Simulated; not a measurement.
## LiBeH3: do the settings matter for the field gradients?

Cell: an entry of the Crystallography Open Database (COD; perhaps a calculated or model structure), ions relaxed with PBE at fixed cell.

```cif
data_LiBeH3
_symmetry_space_group_name_H-M 'Pnma'
_symmetry_Int_Tables_number 62
_cell_length_a 4.5361
_cell_length_b 6.2993
_cell_length_c 4.4104
_cell_angle_alpha 90.000
_cell_angle_beta 90.000
_cell_angle_gamma 90.000
loop_
_atom_site_label
_atom_site_type_symbol
_atom_site_symmetry_multiplicity
_atom_site_Wyckoff_symbol
_atom_site_fract_x
_atom_site_fract_y
_atom_site_fract_z
Li Li 4 c 0.4485 0.7500 0.4897
Be Be 4 b 0.0000 0.0000 0.5000
H9 H 8 d 0.7068 0.9632 0.2914
H17 H 4 c 0.9838 0.2500 0.4279
```

One atom of each set is listed.

Reference run. The numbers come from a DFT calculation (PBE, plane waves and PAW, scalar-relativistic, 420 eV cutoff, Γ-centred 6×5×6 k-points, Fermi–Dirac smearing 0.02 eV).

(1) The input is changed as follows: `scf.eigensolver.kind`: not typed → davidson; `basis.precision`: not typed → f64; `hamiltonian.xc`: pbe → rpbe. What happens to V_zz (10²¹ V/m²) and η?

Results:

(1) 

| site | V_zz reference | η reference | V_zz changed | η changed |
| --- | --- | --- | --- | --- |
| Li | 0.031 | 0.89 | 0.031 | 0.88 |
| Be | 0.064 | 0.56 | 0.063 | 0.55 |
| H9 | 0.71 | 0.10 | 0.72 | 0.10 |
| H17 | 0.75 | 0.18 | 0.76 | 0.18 |

No V_zz moves by more than 0.01.

Cost: of two timed runs behind this (inputs of 20 atoms), the shorter took 33 s of wall time and the longer 42 s, on one thread of AMD EPYC 7R43 (Zen 3). Launch command: `dft run input.yaml --threads 1 --pin off --max-ram 3072MiB --backend cpu --events-out ev --progress --plain --runs-dir out`. The hosts were shared, so the times are rough. The program was a development build.
